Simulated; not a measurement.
AlGaN2 (P3m1): G0W0 against its settings

AlGaN2 (P3m1) from a database structure, relaxed with r2SCAN; one-shot G0W0 without spin-orbit coupling. No spin polarisation and no zero-point or thermal motion.

```xyz
4
Lattice="3.1434 0.0000 0.0000 -1.5717 2.7223 0.0000 0.0000 0.0000 5.0930" Properties=species:S:1:pos:R:3 pbc="T T T"
Al    0.0000    0.0000    5.0896
Ga    1.5717    0.9074    2.5329
N     1.5717    0.9074    0.5713
N     0.0000    0.0000    3.1962
```

Gaps are read over the mesh points alone. G0W0 here is at a finite number of bands, screening cutoff and k mesh, not at the basis limit.
```tsv
start	potentials	frequency model	mesh	empty bands	screening cutoff (eV)	Kohn-Sham gap (eV)	G0W0 gap (eV)	rough cost
r2SCAN	PAW	contour deformation	6×6×4	70	80	3.39	4.45	110 core-seconds
r2SCAN	PAW	contour deformation	6×6×4	163	140	3.39	4.55	7 core-minutes
r2SCAN	PAW	contour deformation	6×6×4	301	210	3.39	4.56	30 core-minutes
HSE06	PAW	contour deformation	6×6×4	163	140	4.21	4.88	9 core-minutes
LDA	PAW	contour deformation	6×6×4	163	140	2.91	4.31	6 core-minutes
PBE	PAW	contour deformation	6×6×4	163	140	2.89	4.28	6 core-minutes
r2SCAN	PAW	Godby-Needs pole	6×6×4	163	140	3.39	4.52	6 core-minutes
r2SCAN	PAW	contour deformation	9×9×4	70	80	3.39	4.44	7 core-minutes
r2SCAN	norm-conserving	contour deformation	6×6×4	163	140	3.44	4.62	13 core-minutes
```

The quasiparticle gap on this mesh is 4.56 eV (direct at Γ), against 3.39 eV from r2SCAN: +1.17 eV. Renormalisation factors Z lie between 0.77 and 0.84.

Raising bands and cutoff together moves the gap by +0.10 eV (80 to 140 eV), then +0.01 eV (140 to 210 eV); the last step is small, which bounds nothing strictly. Starting from HSE06 (4.21 eV against r2SCAN's 3.39 eV) gives 4.88 eV, +0.33 eV from G0W0@r2SCAN at the same screening cutoff. Starting from LDA (2.91 eV against r2SCAN's 3.39 eV) gives 4.31 eV, -0.24 eV from G0W0@r2SCAN at the same screening cutoff. Starting from PBE (2.89 eV against r2SCAN's 3.39 eV) gives 4.28 eV, -0.27 eV from G0W0@r2SCAN at the same screening cutoff. The Godby-Needs plasmon pole differs from contour deformation by -0.03 eV. A 9×9×4 mesh in place of 6×6×4 changes the opening over r2SCAN by -0.01 eV (the gap on the mesh by -0.01 eV). Norm-conserving potentials (wave cutoff 1252 eV against 500 eV) shift the quasiparticle gap by +0.07 eV and the r2SCAN gap by +0.05 eV. r2SCAN runs take a wave cutoff of 500 eV.

With a shallow d shell on the cation, G0W0 converges slowly in bands and cutoff, so these values are in doubt.

Hardware used for the timed runs behind this: 2 threads of Arm Neoverse V1. The hosts were shared with other jobs. The program was a development build.
